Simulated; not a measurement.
# Pa (I4/mmm): equation of state

How stiff is Pa in PBE, and what volume does it want? The cell is scaled to several volumes.

Everything below comes from runs of the program. Logs are shortened: lines on timing, memory, paths and dates and some standing lists are left out, and cuts for length are marked.

## 1. The structure

The structure is tetragonal, space group I4/mmm (No. 139). Conventional cell: a = 3.925 Å, b = 3.925 Å, c = 3.238 Å, α = 90.00°, β = 90.00°, γ = 90.00°. Around Pa (site symmetry 4/mmm) lie 10 Pa at 3.21 to 3.24 Å.

## 2. Single point, PBE, 23.94 Å³/atom (volume scaled by 0.96)

Input file input.yaml:

```yaml
crystal:
  lattice:
    - [-1.9359764783, 1.9359764783, 1.5971189393]
    - [1.9359764783, -1.9359764783, 1.5971189393]
    - [1.9359764783, 1.9359764783, -1.5971189393]
  atoms:
    - { symbol: Pa, position: [0.0, 0.0, 0.0] }
hamiltonian:
  xc: pbe
  pseudopotentials: { kind: paw }
kpoints:
  mp_grid: { grid: [11, 11, 11] }
scf:
  occupations: { method: fermi_dirac, width: 0.05 }
output:
  forces: true
  stress: true
  eigenvalues: true
```

Potentials or basis: built-in PAW.

On the command line:

```sh
dft run input.yaml --threads 2 --pin off --max-ram 5120MiB --backend cpu --events-out ev --progress --plain --runs-dir out
```

The log of the run:

```text
Warning: RAYON_NUM_THREADS=2 ignored (pool sized by the plan → 2); use --threads N
band count auto-derived: 16 (N_el = 13.0; filled up to band 7; 11 by the electrons, moments and atoms)
Engine: dft, aarch64-unknown-linux-gnu
Pseudopotentials: kind: paw
Pseudopotential: Pa, paw, valence charge 13, recommended cutoff 420 eV (normal), Pa.paw
Functional definition: PBE
  parameter kappa = 0.804
  parameter beta = 0.06672455060314922
  exchange = pbe_x(kappa = kappa, mu = beta*pi^2/3)
  correlation = pbe_c(beta = beta)
Crystal: 1 atoms, lattice volume = 23.944 Å³
Basis set: ecut = 420 eV, 473 PW (Γ), exchange–correlation on 48×48×48 points (8 copies of the dense FFT grid, shifted against one another)
Bands: 16, of which v1, the nominal top of the filled ones, is band 7 counted from 1 (6 counted from 0)
Symmetry: 16 space group operations
Space group: I4/mmm (ITA 139), of the structure as read, at distance tolerance 2.9e-5 Å
k-points: 126 of 1331
Non-local potential: Pa, projectors of the file, l = 0: 3, l = 1: 2, l = 2: 2, l = 3: 3
PAW form: soft (Blöchl's): semilocal exchange-correlation on the pseudo side does not see the compensation charge
PAW one-centre angular grid: Pa, 590 points (default); XC on 64 Gauss nodes
Initial density: superposition of atomic densities (neutral atoms: chi_scale 0, normalization atom), corrected by the library's trained network
Initial wavefunctions: pseudopotential atomic-orbital guess
Functional: x = pbe(κ = 0.804, μ = 0.2195149727645171), c = pbe(β = 0.06672455060314922)
SCF iter   1: F=—  HF=-13647.809499 eV  |F-HF|=—  |Δ(HF+E_count)|=         —  Δρ=1.19e-2  dr2=1.35e-2  ethr=1.77e-3  ⟨swp⟩=5.9  Hψ=11445  notcnv=0  defer=16
preconditioner: auto → none  [metal: Δε(μ)=0.022 eV  Ē_g=13.617 eV  σ=0.050 eV  W_gap=0.11  n_scr=4 (ndim 8)  ℏωp=25.2 eV  f_vac=0.000  D(μ)=2.42/eV (n_scr^D=34)  sad-step TF]
SCF iter   2: F=—  HF=-13647.813226 eV  |F-HF|=—  |Δ(HF+E_count)|=   3.73e-3  Δρ=7.25e-3  dr2=6.09e-3  ethr=1.04e-4  ⟨swp⟩=1.1  Hψ=3034  notcnv=0  defer=29
SCF iter   3: F=—  HF=-13647.814427 eV  |F-HF|=—  |Δ(HF+E_count)|=   1.20e-3  Δρ=5.35e-4  dr2=7.89e-5  ethr=4.69e-5  ⟨swp⟩=2.8  Hψ=3122  notcnv=0  defer=29
SCF iter   4: F=—  HF=-13647.814412 eV  |F-HF|=—  |Δ(HF+E_count)|=   1.44e-5  Δρ=2.13e-4  dr2=9.95e-6  ethr=6.07e-7  ⟨swp⟩=2.7  Hψ=2575  notcnv=0  defer=29
iter 5 did not close the SCF: its close was put off for the readings that it lacked (scf_convergence_deferred on its scf_iter line)
SCF iter   5: F=-13647.814409 eV  HF=-13647.814409 eV  |F-HF|=7.25e-9  |Δ(HF+E_count)|=   3.86e-6  Δρ=2.56e-5  dr2=6.32e-8  ethr=7.65e-8  ⟨swp⟩=2.3  Hψ=2507  notcnv=0  defer=29
SCF iter   6: F=-13647.814409 eV  HF=-13647.814409 eV  |F-HF|=1.20e-10  |Δ(HF+E_count)|=   1.18e-8  Δρ=1.90e-6  dr2=4.53e-10  ethr=4.86e-10  ⟨swp⟩=6.3  Hψ=8043  notcnv=0
SCF 1 converged in 6 iterations: F = -13647.814409 eV  dr2 = 4.53e-10
SCF converged after 6 iterations
Free energy (F): -13647.814409 eV
Harris-Foulkes:  -13647.814409 eV  (|F-HF|=1.20e-10)
Internal energy: -13647.794338 eV  (E = F + TS)
E sigma→0 (E₀):  -13647.804373 eV
Entropy (-TS):   -0.020071 eV (-20.071 meV/atom)
Fermi energy:    20.974269 eV
--- Per-component energies (eV) ---
  E_band       = 74.000632
  E_kinetic    = 253.148657
  E_local      = -264.960986  (includes V_loc(G=0)·N_el)
  E_nonlocal   = 190.497304
  E_hartree    = 88.623692
  E_xc         = -237.029352
  E_vxc        = -181.136339  (∫ρ·V_xc dr)
  E_paw        = -12460.516786  (= ΣΔE_a)
  E_vpaw       = -100.795118  (= ΣTr[D̂ρ^β])
  E_aug_tail   = 0.000003  (compensation charges beyond the density's cutoff)
  E_ewald      = -1217.556870
  E_smearing   = -0.020071  (= −TS)
  E_closure    = 0.000000  (closes the sum)
  Σ components = -13647.814409   (vs F -13647.814409, Δ=0.00e0)
--- Forces (eV/Å), atoms counted from 1 ---
  atom   1  Pa     0.00000000    -0.00000000    -0.00000000
  max |Σ_I F_I| component: 9.24e-32 eV/Å
--- Stress (GPa, compression-positive) ---
        4.268416       0.000000       0.000000
        0.000000       4.268416      -0.000000
        0.000000      -0.000000       1.239230
  P = ⅓ Tr σ = 3.2587 GPa (32.587 kbar)
--- Band table (eV; the first three rows and the last of 126) ---
  k-point 0: bands = ["-20.9247", "4.6105", "4.6105", "5.1023", "16.4271", "20.5444", "20.5444", "20.8059", "21.5612", "22.9573", "22.9573", "23.8196", "23.9470", "24.0386", "24.2493", "24.2493"]
  k-point 1: bands = ["-20.8884", "4.1666", "4.6315", "5.0233", "16.9199", "20.2918", "20.5300", "21.1922", "21.5887", "22.9446", "22.9575", "23.2774", "23.8905", "23.9790", "24.1526", "25.3685"]
  k-point 2: bands = ["-20.7895", "3.1280", "4.6879", "4.8173", "17.7951", "20.3364", "20.4942", "21.6703", "21.6753", "22.7497", "22.9411", "23.2368", "23.8947", "23.9761", "24.0078", "27.0170"]
  k-point 125: bands = ["-20.0477", "1.5267", "1.5645", "3.2486", "16.8939", "17.5264", "21.4973", "22.1518", "22.1794", "22.4626", "23.3371", "23.3961", "23.5082", "31.0039", "31.2063", "31.3025"]
```

Wall time 1.5 s (2 threads of Arm Neoverse V1, shared host); peak memory 0.33 GiB.

What came out:

```
Free energy            : -13647.8144 eV
Pressure               : 3.3 GPa
Band gap on the k mesh : none (metal or under the smearing width)
```

Caveat: spin-orbit coupling is left out, which moves the levels of the heavy elements.

## 3. Single point, PBE, 24.44 Å³/atom (volume scaled by 0.98)

Input file input.yaml:

```yaml
crystal:
  lattice:
    - [-1.9493284622, 1.9493284622, 1.6081339008]
    - [1.9493284622, -1.9493284622, 1.6081339008]
    - [1.9493284622, 1.9493284622, -1.6081339008]
  atoms:
    - { symbol: Pa, position: [0.0, 0.0, 0.0] }
hamiltonian:
  xc: pbe
  pseudopotentials: { kind: paw }
kpoints:
  mp_grid: { grid: [11, 11, 11] }
scf:
  occupations: { method: fermi_dirac, width: 0.05 }
output:
  forces: true
  stress: true
  eigenvalues: true
  write_density: true
  write_potential: true
  elf: true
  volumetric_format: npy
```

Potentials or basis: built-in PAW.

On the command line:

```sh
dft run input.yaml --threads 2 --pin off --max-ram 5120MiB --backend cpu --events-out ev --progress --plain --runs-dir out
```

Wall time 2 s (2 threads of Arm Neoverse V1, shared host); peak memory 0.33 GiB.

The run converged. Its results:

```
Free energy            : -13647.8211 eV
Pressure               : 1.1 GPa
Band gap on the k mesh : none (metal or under the smearing width)
```

Caveat: spin-orbit coupling is left out, which moves the levels of the heavy elements.

## 4. Single point, PBE, 24.94 Å³/atom

Input file input.yaml:

```yaml
crystal:
  lattice:
    - [-1.9625, 1.9625, 1.619]
    - [1.9625, -1.9625, 1.619]
    - [1.9625, 1.9625, -1.619]
  atoms:
    - { symbol: Pa, position: [0.0, 0.0, 0.0] }
hamiltonian:
  xc: pbe
  pseudopotentials: { kind: paw }
kpoints:
  mp_grid: { grid: [11, 11, 11] }
scf:
  occupations: { method: fermi_dirac, width: 0.05 }
output:
  forces: true
  stress: true
  eigenvalues: true
```

Potentials or basis: built-in PAW.

On the command line:

```sh
dft run input.yaml --threads 2 --pin off --max-ram 5120MiB --backend cpu --events-out ev --progress --plain --runs-dir out
```

The log of the run:

```text
Warning: RAYON_NUM_THREADS=2 ignored (pool sized by the plan → 2); use --threads N
band count auto-derived: 16 (N_el = 13.0; filled up to band 7; 11 by the electrons, moments and atoms)
[... 8 set-up lines as earlier in the session ...]
Crystal: 1 atoms, lattice volume = 24.942 Å³
Basis set: ecut = 420 eV, 513 PW (Γ), exchange–correlation on 48×48×48 points (8 copies of the dense FFT grid, shifted against one another)
Bands: 16, of which v1, the nominal top of the filled ones, is band 7 counted from 1 (6 counted from 0)
[... 2 set-up lines as earlier in the session ...]
[... 25 lines left out ...]
  E_band       = 62.386654
  E_kinetic    = 251.545455
  E_local      = -284.847656  (includes V_loc(G=0)·N_el)
  E_nonlocal   = 190.089934
  E_hartree    = 93.245546
  E_xc         = -236.460118
  E_vxc        = -180.341132  (∫ρ·V_xc dr)
  E_paw        = -12460.272578  (= ΣΔE_a)
  E_vpaw       = -100.550761  (= ΣTr[D̂ρ^β])
  E_aug_tail   = 0.000004  (compensation charges beyond the density's cutoff)
  E_ewald      = -1201.101381
  E_smearing   = -0.020651  (= −TS)
  E_closure    = 0.000000  (closes the sum)
  Σ components = -13647.821446   (vs F -13647.821446, Δ=0.00e0)
--- Forces (eV/Å), atoms counted from 1 ---
  atom   1  Pa     0.00000000    -0.00000000     0.00000000
  max |Σ_I F_I| component: 3.08e-33 eV/Å
--- Stress (GPa, compression-positive) ---
        0.038071      -0.000000       0.000000
       -0.000000       0.038071       0.000000
        0.000000       0.000000      -2.694423
  P = ⅓ Tr σ = -0.8728 GPa (-8.728 kbar)
--- Band table (eV; the first three rows and the last of 126) ---
  k-point 0: bands = ["-21.8146", "3.5191", "3.5191", "3.9702", "15.4630", "19.7176", "19.7176", "19.9579", "20.6630", "21.9389", "21.9389", "22.8676", "22.8701", "22.9488", "23.2572", "23.2572"]
  k-point 1: bands = ["-21.7833", "3.1254", "3.5379", "3.8997", "15.9242", "19.4681", "19.7054", "20.3203", "20.6898", "21.9278", "21.9458", "22.2688", "22.8975", "22.9206", "23.1610", "24.2791"]
  k-point 2: bands = ["-21.6981", "2.1935", "3.5884", "3.7154", "16.7995", "19.4736", "19.6747", "20.7465", "20.7696", "21.7653", "21.9259", "22.2084", "22.8949", "22.9042", "23.0100", "25.8459"]
  k-point 125: bands = ["-21.0617", "0.7267", "0.7609", "2.3021", "16.2350", "16.8164", "20.5949", "21.1701", "21.1935", "21.4704", "22.2950", "22.3500", "22.4537", "29.6770", "29.8148", "29.9631"]
```

Run time: 1.5 s. Hardware: 2 threads of Arm Neoverse V1, shared host; peak memory 0.33 GiB.

Results:

| Quantity | Value |
| --- | --- |
| Free energy | -13647.8214 eV |
| Pressure | -0.9 GPa |
| Band gap on the k mesh | none (metal or under the smearing width) |

Caveat: spin-orbit coupling is left out, which moves the levels of the heavy elements.

## 5. Single point, PBE, 25.44 Å³/atom (volume scaled by 1.02)

input.yaml: that of step 4 with these lines changed.

```diff
@@ -2,5 +2,5 @@
   lattice:
-    - [-1.9625, 1.9625, 1.619]
-    - [1.9625, -1.9625, 1.619]
-    - [1.9625, 1.9625, -1.619]
+    - [-1.9754970675, 1.9754970675, 1.6297221668]
+    - [1.9754970675, -1.9754970675, 1.6297221668]
+    - [1.9754970675, 1.9754970675, -1.6297221668]
   atoms:
```

On the command line:

```sh
dft run input.yaml --threads 2 --pin off --max-ram 5120MiB --backend cpu --events-out ev --progress --plain --runs-dir out
```

Run time: 1.5 s. Hardware: 2 threads of Arm Neoverse V1, shared host; peak memory 0.33 GiB.

Results (log left out):

```yaml
Free_energy: -13647.8159 eV
Pressure: -2.7 GPa
Band_gap_on_the_k_mesh: none (metal or under the smearing width)
```

Caveat: spin-orbit coupling is left out, which moves the levels of the heavy elements.

## 6. Single point, PBE, 25.94 Å³/atom (volume scaled by 1.04)

Input file input.yaml:

```yaml
crystal:
  lattice:
    - [-1.98832533, 1.98832533, 1.6403050748]
    - [1.98832533, -1.98832533, 1.6403050748]
    - [1.98832533, 1.98832533, -1.6403050748]
  atoms:
    - { symbol: Pa, position: [0.0, 0.0, 0.0] }
hamiltonian:
  xc: pbe
  pseudopotentials: { kind: paw }
kpoints:
  mp_grid: { grid: [11, 11, 11] }
scf:
  occupations: { method: fermi_dirac, width: 0.05 }
output:
  forces: true
  stress: true
  eigenvalues: true
  write_density: true
  write_potential: true
  elf: true
  volumetric_format: npy
```

Potentials or basis: built-in PAW.

On the command line:

```sh
dft run input.yaml --threads 2 --pin off --max-ram 5120MiB --backend cpu --events-out ev --progress --plain --runs-dir out
```

Wall time 1.9 s (2 threads of Arm Neoverse V1, shared host); peak memory 0.34 GiB.

It converged, with:

```
Free energy            : -13647.8049 eV
Pressure               : -4.3 GPa
Band gap on the k mesh : none (metal or under the smearing width)
```

Caveat: spin-orbit coupling is left out, which moves the levels of the heavy elements.

## 7. Single point, PBE, 26.44 Å³/atom (volume scaled by 1.06)

Input file input.yaml:

```yaml
crystal:
  lattice:
    - [-2.000990164, 2.000990164, 1.6507531595]
    - [2.000990164, -2.000990164, 1.6507531595]
    - [2.000990164, 2.000990164, -1.6507531595]
  atoms:
    - { symbol: Pa, position: [0.0, 0.0, 0.0] }
hamiltonian:
  xc: pbe
  pseudopotentials: { kind: paw }
kpoints:
  mp_grid: { grid: [11, 11, 11] }
scf:
  occupations: { method: fermi_dirac, width: 0.05 }
output:
  forces: true
  stress: true
  eigenvalues: true
```

On the command line:

```sh
dft run input.yaml --threads 2 --pin off --max-ram 5120MiB --backend cpu --events-out ev --progress --plain --runs-dir out
```

Run time: 1.5 s. Hardware: 2 threads of Arm Neoverse V1, shared host; peak memory 0.33 GiB.

Results (log left out):

```yaml
Free_energy: -13647.7891 eV
Pressure: -5.8 GPa
Band_gap_on_the_k_mesh: none (metal or under the smearing width)
```

Caveat: spin-orbit coupling is left out, which moves the levels of the heavy elements.

## 8. Equation of state, PBE

This step only gathers the single runs of the series.

Results:

```
Equilibrium volume                        : 24.71 Å³/atom
Bulk modulus at fixed shape and positions : 97 GPa
Pressure derivative of the bulk modulus   : 3.6
```

Energy against volume, from the lowest point:
```csv
volume (Å³/atom),energy (meV/atom)
23.944,7.04
24.443,0.31
24.942,0.00
25.441,5.57
25.939,16.50
26.438,32.30
```

Caveat: the cell was scaled at fixed shape and fractional positions, which overstates the stiffness of a crystal with free parameters, most of all of layers and chains; spin-orbit coupling is left out, which moves the levels of the heavy elements.
